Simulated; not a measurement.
FeSe2 (Pa-3) from a database of computed structures at its r2SCAN geometry, run at 3 levels of theory. No spin polarisation and no zero-point or thermal motion.

The r2SCAN input:
```yaml
crystal:
  lattice:
    - [5.7702507845, 0.0, 0.0]
    - [0.0, 5.7702507845, 0.0]
    - [0.0, 0.0, 5.7702507845]
  atoms:
    - { symbol: Fe, position: [0.5, 0.5, 0.0] }
    - { symbol: Fe, position: [0.5, 0.0, 0.5] }
    - { symbol: Fe, position: [0.0, 0.5, 0.5] }
    - { symbol: Fe, position: [0.0, 0.0, 0.0] }
    - { symbol: Se, position: [0.1224191054, 0.8775808946, 0.3775808946] }
    - { symbol: Se, position: [0.8775808946, 0.3775808946, 0.1224191054] }
    - { symbol: Se, position: [0.3775808946, 0.1224191054, 0.8775808946] }
    - { symbol: Se, position: [0.6224191054, 0.6224191054, 0.6224191054] }
    - { symbol: Se, position: [0.8775808946, 0.1224191054, 0.6224191054] }
    - { symbol: Se, position: [0.1224191054, 0.6224191054, 0.8775808946] }
    - { symbol: Se, position: [0.6224191054, 0.8775808946, 0.1224191054] }
    - { symbol: Se, position: [0.3775808946, 0.3775808946, 0.3775808946] }
kpoints:
  mp_grid: { grid: [4, 4, 4] }
  band_path:
    path:
      - [0.0, 0.0, 0.0]
      - [0.0, 0.5, 0.0]
      - [0.5, 0.5, 0.0]
      - [0.5, 0.5, 0.5]
      - [0.5, 0.0, 0.0]
      - [0.0, 0.0, 0.427083]
    npoints: 1
hamiltonian:
  xc: r2scan
scf:
  occupations: { method: fixed }
  n_extra_bands: 7
output:
  forces: true
  stress: true
  eigenvalues: true
  write_density: true
  write_potential: true
  elf: true
  volumetric_format: npy
```

Main results, then, where recorded, the levels near the gap in eV from the Fermi energy (columns number the bands from 0), one row a point of the path (Γ, X, M, R, X₁, Γ–X (0.85)):
```
Crystal: 12 atoms, lattice volume = 192.125 Å³
Symmetry: 24 space group operations
Space group: Pa-3 (ITA 205)
```
```
Basis set: ecut = 500 eV, 4945 PW (Γ)
k-points: 11 of 64
SCF converged after 9 iterations
Free energy (F): -61771.813676 eV
Fermi energy:    13.658398 eV
--- Forces (eV/Å), atoms counted from 1 ---
  atom   1  Fe      0.00000      0.00000      0.00000
  atom   2  Fe      0.00000      0.00000      0.00000
  atom   3  Fe      0.00000      0.00000      0.00000
  atom   4  Fe      0.00000      0.00000      0.00000
  atom   5  Se      0.00118    -0.00118    -0.00118
  atom   6  Se    -0.00118    -0.00118      0.00118
  atom   7  Se    -0.00118      0.00118    -0.00118
  atom   8  Se      0.00118      0.00118      0.00118
  atom   9  Se    -0.00118      0.00118      0.00118
  atom  10  Se      0.00118      0.00118    -0.00118
  atom  11  Se      0.00118    -0.00118      0.00118
  atom  12  Se    -0.00118    -0.00118    -0.00118
--- Stress (GPa, compression-positive) ---
        0.034068       0.000000       0.000000
        0.000000       0.034068       0.000000
        0.000000       0.000000       0.034068
  P = ⅓ Tr σ = 0.0341 GPa (0.341 kbar)
```
```tsv
band_93	band_94	band_95	band_96	band_97	band_98
0.000	0.000	0.000	0.469	1.507	1.507
-0.086	-0.003	-0.003	1.609	1.609	1.781
-0.129	-0.129	-0.129	1.823	1.823	1.823
-0.345	-0.345	-0.345	1.525	1.525	1.525
-0.086	-0.003	-0.003	1.609	1.609	1.781
-0.057	-0.024	0.005	1.480	1.606	1.680
```

The r2SCAN gap is indirect, 0.46 eV (Γ–X (0.85 of the way from Γ) to Γ), below the direct gap of 0.47 eV at Γ. Least and direct gap differ so little that the kind isn't settled.

Task: Another run on the same cell gave
```
Basis set: ecut = 420 eV, 3743 PW (Γ)
k-points: 11 of 64
hybrid outer 1: dexx = +2.154e0 eV, tail = 9.61e-3 eV
hybrid outer 2: dexx = +2.191e-4 eV, tail = 5.51e-6 eV, Δε = 1.67e-2 eV, ΔF = 1.91e-2 eV/Å
hybrid outer 3: dexx = +2.045e-6 eV, tail = 2.73e-8 eV, Δε = 8.10e-4 eV, ΔF = 1.37e-4 eV/Å
hybrid SCF converged: 3 outer / 23 inner (+8 warm-up)
Free energy (F): -61682.823569 eV
Fermi energy:    12.780845 eV
--- Forces (eV/Å), atoms counted from 1 ---
  atom   1  Fe      0.00000      0.00000      0.00000
  atom   2  Fe      0.00000      0.00000      0.00000
  atom   3  Fe      0.00000      0.00000      0.00000
  atom   4  Fe      0.00000      0.00000      0.00000
  atom   5  Se    -0.38957      0.38957      0.38957
  atom   6  Se      0.38957      0.38957    -0.38957
  atom   7  Se      0.38957    -0.38957      0.38957
  atom   8  Se    -0.38957    -0.38957    -0.38957
  atom   9  Se      0.38957    -0.38957    -0.38957
  atom  10  Se    -0.38957    -0.38957      0.38957
  atom  11  Se    -0.38957      0.38957    -0.38957
  atom  12  Se      0.38957      0.38957      0.38957
--- Stress (GPa, compression-positive) ---
        0.063500       0.000000       0.000000
        0.000000       0.063500       0.000000
        0.000000       0.000000       0.063500
  P = ⅓ Tr σ = 0.0635 GPa (0.635 kbar)
```
```tsv
band_93	band_94	band_95	band_96	band_97	band_98
0.000	0.000	0.000	1.587	3.197	3.197
-0.243	-0.219	-0.219	2.882	2.882	3.251
-0.218	-0.218	-0.218	3.033	3.033	3.033
-0.755	-0.755	-0.755	3.122	3.122	3.122
-0.243	-0.219	-0.219	2.882	2.882	3.251
-0.226	-0.214	-0.210	2.683	3.047	3.099
```
Which level of theory gave it?

Result: It is HSE06, judged by the exchange loop and the size of the gap (a near hybrid could fit too), on 4×4×4; the blocks that differ from the first input, but for the band path:
```yaml
hamiltonian:
  xc: hse06
```
The HSE06 gap is direct at Γ: 1.59 eV. The mean stress, +0.1 GPa, is small, and the program warns that its thresholds are loose for a hybrid's stress.

Task: In the first input these blocks are replaced (the band path and keys that only write files left aside):
```yaml
hamiltonian:
  xc: pbe0
```
What comes out?

Result:
```
Basis set: ecut = 420 eV, 3743 PW (Γ)
k-points: 11 of 64
Exchange kernel: α = 0.2500, full range, Wigner–Seitz truncation, v(0) = 18257.9593 eV·Å³, q-mesh 4×4×4
hybrid outer 1: dexx = +2.790e0 eV, tail = 1.16e-2 eV
hybrid outer 2: dexx = +1.275e-3 eV, tail = 1.39e-5 eV, Δε = 1.51e-2 eV, ΔF = 1.16e-2 eV/Å
hybrid outer 3: dexx = +2.700e-6 eV, tail = 2.20e-8 eV, Δε = 1.03e-3 eV, ΔF = 2.26e-5 eV/Å
hybrid SCF converged: 3 outer / 21 inner (+8 warm-up)
Free energy (F): -61683.069501 eV
Fermi energy:    12.394532 eV
--- Forces (eV/Å), atoms counted from 1 ---
  atom   1  Fe      0.00000      0.00000      0.00000
  atom   2  Fe      0.00000      0.00000      0.00000
  atom   3  Fe      0.00000      0.00000      0.00000
  atom   4  Fe      0.00000      0.00000      0.00000
  atom   5  Se    -0.41398      0.41398      0.41398
  atom   6  Se      0.41398      0.41398    -0.41398
  atom   7  Se      0.41398    -0.41398      0.41398
  atom   8  Se    -0.41398    -0.41398    -0.41398
  atom   9  Se      0.41398    -0.41398    -0.41398
  atom  10  Se    -0.41398    -0.41398      0.41398
  atom  11  Se    -0.41398      0.41398    -0.41398
  atom  12  Se      0.41398      0.41398      0.41398
--- Stress (GPa, compression-positive) ---
        0.159016       0.000000       0.000000
        0.000000       0.159016       0.000000
        0.000000       0.000000       0.159016
  P = ⅓ Tr σ = 0.1590 GPa (1.590 kbar)
```
```tsv
band_93	band_94	band_95	band_96	band_97	band_98
0.000	0.000	0.000	2.304	3.977	3.977
-0.246	-0.224	-0.224	3.638	3.638	3.997
-0.207	-0.207	-0.207	3.776	3.776	3.776
-0.783	-0.783	-0.783	3.876	3.876	3.876
-0.246	-0.224	-0.224	3.638	3.638	3.997
-0.229	-0.219	-0.213	3.433	3.808	3.847
```
The PBE0 gap is direct at Γ: 2.30 eV. The mean stress, +0.2 GPa, is small, and the program warns that its thresholds are loose for a hybrid's stress.

Totals of different functionals can't be compared.

Spin-orbit coupling is left out.

The meshes of the hybrids are coarse, so their gaps aren't converged to the digits shown.

Wall times with 12 atoms in the input: r2SCAN single point, 31 s; PBE band structure, 31 s; PBE relaxation, 36 s; r2SCAN relaxation, 40 s; HSE06 single point, 4 min; PBE0 single point, 4.1 min. They ran on one NVIDIA H100 GPU, with 2 threads of AMD EPYC 7R13 (Zen 3). This isn't a like-for-like benchmark. The hosts were shared with other jobs. The program was a development build.
